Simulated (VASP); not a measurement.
LiBr: RPA correlation energy with PBE

Crystal: LiBr.

```
Br Li
1.0
     0.00000    2.75065    2.75065
     2.75065    0.00000    2.75065
     2.75065    2.75065    0.00000
Br Li
1 1
Direct
  0.50000 0.50000 0.50000
  0.00000 0.00000 0.00000
```

| Quantity | Value |
| --- | --- |
| Program | VASP 6.6.1 |
| Task | RPA correlation energy |
| Functional | PBE |
| Potentials or basis | VASP PAW PBE potentials, release 64 (Br_GW, Li_GW) |
| Cutoff | 350 eV |
| k mesh | 4 × 4 × 4 |
| Occupations | gaussian, width 0.05 eV |
| Spin | no spin polarisation |
| Cutoff of the response function | 200 |
| Frequency points | 12 |
| Further INCAR settings | ALGO = ACFDT; EDIFF = 1e-08; NBANDS = 636 |

```
Band gap on the k mesh, mean-field level : 4.91 eV, direct
RPA correlation energy                   : -5.660 eV/atom
RPA total energy per cell                : -22.603 eV
RPA correlation energy per cell          : -11.321 eV
```

Levels at points of the mesh, in eV from the valence-band top:
| k point | band 1 | band 2 | band 3 | band 4 | band 5 | band 6 | band 7 | band 8 |
| --- | --- | --- | --- | --- | --- | --- | --- | --- |
| (0.00, 0.00, 0.00) | -13.44 | 0.00 | 0.00 | 0.00 | 4.91 | 10.49 | 10.49 | 10.49 |
| (0.50, 0.00, 0.00) | -12.96 | -2.88 | -0.26 | -0.26 | 5.61 | 8.10 | 8.10 | 11.73 |
| (0.50, 0.50, 0.00) | -12.77 | -2.88 | -1.14 | -1.14 | 6.23 | 7.11 | 11.61 | 12.42 |

It took 4.6 min on 1 thread of Intel(R) Xeon(R) Platinum 8559C (Emerald Rapids), on a shared host, peak memory 0.58 GiB.

Caveat: the k mesh is coarse (spacing up to 0.49 Å⁻¹), so the values aren't converged.
